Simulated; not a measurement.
**Cs2NaInF6, a database entry at a rescaled volume**

```yaml
crystal:
  lattice:
    - [0.00000, 4.45117, 4.45117]
    - [4.45117, 0.00000, 4.45117]
    - [4.45117, 4.45117, 0.00000]
  atoms:
    - { symbol: Cs, position: [0.25000, 0.25000, 0.25000] }
    - { symbol: Cs, position: [0.75000, 0.75000, 0.75000] }
    - { symbol: In, position: [0.00000, 0.00000, 0.00000] }
    - { symbol: Na, position: [0.50000, 0.50000, 0.50000] }
    - { symbol: F, position: [0.77100, 0.22900, 0.22900] }
    - { symbol: F, position: [0.22900, 0.77100, 0.22900] }
    - { symbol: F, position: [0.22900, 0.77100, 0.77100] }
    - { symbol: F, position: [0.77100, 0.22900, 0.77100] }
    - { symbol: F, position: [0.22900, 0.22900, 0.77100] }
    - { symbol: F, position: [0.77100, 0.77100, 0.22900] }
```

The numbers come from plane-wave PAW DFT: r2SCAN, no spin polarisation, 500 eV, 5×5×5 Γ-centred k points, fermi-dirac occupations (width 0.1 eV). Nothing was relaxed.

Which atom feels the largest force, and which way?

The largest is on F9 (and as large on other atoms): 0.98 eV/Å, components (0.00, 0.00, 0.98). It makes 180° with the line to a nearest neighbour, In3 at 2.04 Å, pointing away from it.

What is the character of the valence top and the conduction bottom?

Within 0.7 eV of the edges, the states project mainly on F p (94 %) below the gap and on Cs s (41 %), In s (24 %) and F s (13 %) above it.

Is it stable against the elements?

-3.00 eV an atom against the elements' usual phases (free molecules for gases, crystals otherwise, with no correction for O₂ or N₂), so it is bound against them; other compounds may still compete. Relaxing would lower it.

How is the charge shared?

Bader charges in e: Cs +0.92, Na +0.92, In +2.18, F -0.82. In the mean In gives up most and F takes most.

What is the band gap?

The gap is 6.85 eV, direct at the points sampled.

Origin: a database entry at a rescaled volume.

The run behind this (10 atoms in its input) took 93 s (wall time) on one thread (processor not recorded). The program was a development build.
